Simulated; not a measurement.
Ga₂Pt: elastic constants from stress and strain

```xyz
3
Lattice="0.0000 2.9555 2.9555 2.9555 0.0000 2.9555 2.9555 2.9555 0.0000" Properties=species:S:1:pos:R:3 pbc="T T T"
Ga    1.4777    1.4777    1.4777
Ga    4.4332    4.4332    4.4332
Pt    0.0000    0.0000    0.0000
```

Atoms are numbered in the order listed.

Conventional cell: a = 5.911 Å, b = 5.911 Å, c = 5.911 Å, α = 90.00°, β = 90.00°, γ = 90.00°. Around Ga (atom 1) lie 4 Pt at 2.56 Å. Pt (atom 3) has 8 Ga at 2.56 Å as nearest neighbours.

The cell is COD entry 9009033, as deposited and not checked against the literature; nothing was relaxed.

Spin–orbit coupling is left out, though it moves levels of the heavy atoms by tenths of an eV or more.

Computed with an electronic-structure code, DFT, PBEsol, all-electron LAPW, scalar-relativistic.

The runs use a Γ-centred 12×12×12 k mesh, Fermi–Dirac smearing of 0.05 eV, basis error target 1 meV/atom, no spin polarisation.

The unstrained cell is at 0.63 GPa. Large strains and very small stresses are left out. Each strain is applied once, with fractional coordinates held (clamped ions), and σ below is the change of stress, positive in tension. One finite strain gives stress–strain coefficients at this pressure with an error of the order of the strain times third-order constants, a few per cent for each per cent of strain. In a metal the k mesh adds noise of tens of per cent to soft shears.

With equal xy, yz and zx engineering shear strains of -1 %, the run gives σxy = -0.93 GPa and γxy = 2εxy = -0.0100. Which stiffness follows?

C44 (clamped ions) = σxy/γxy = 93 GPa.

Estimate the stiffness probed by this change, and the stress that it gives: equal xy, yz and zx engineering shear strains of +1 %.

σxy = 0.83 GPa and γxy = 2εxy = 0.0100, so C44 (clamped ions) = σxy/γxy = 83 GPa.

The two estimates of C44 (clamped ions) differ. Why, and which value is best?

Finite strains add third-order terms, and in a metal the k mesh adds noise; two strains on one mesh can't tell these apart, so neither value is shown to be the better.

Time and hardware: 3 timed runs behind this (inputs of 3 atoms) took 2.4 to 3.5 min of wall time each, on one thread of Arm Neoverse V1. Launch command: `dft run input.yaml --threads 1 --pin off --max-ram 4096MiB --backend cpu --events-out ev --progress --plain --runs-dir out`. The hosts were shared, and the program was a development build.
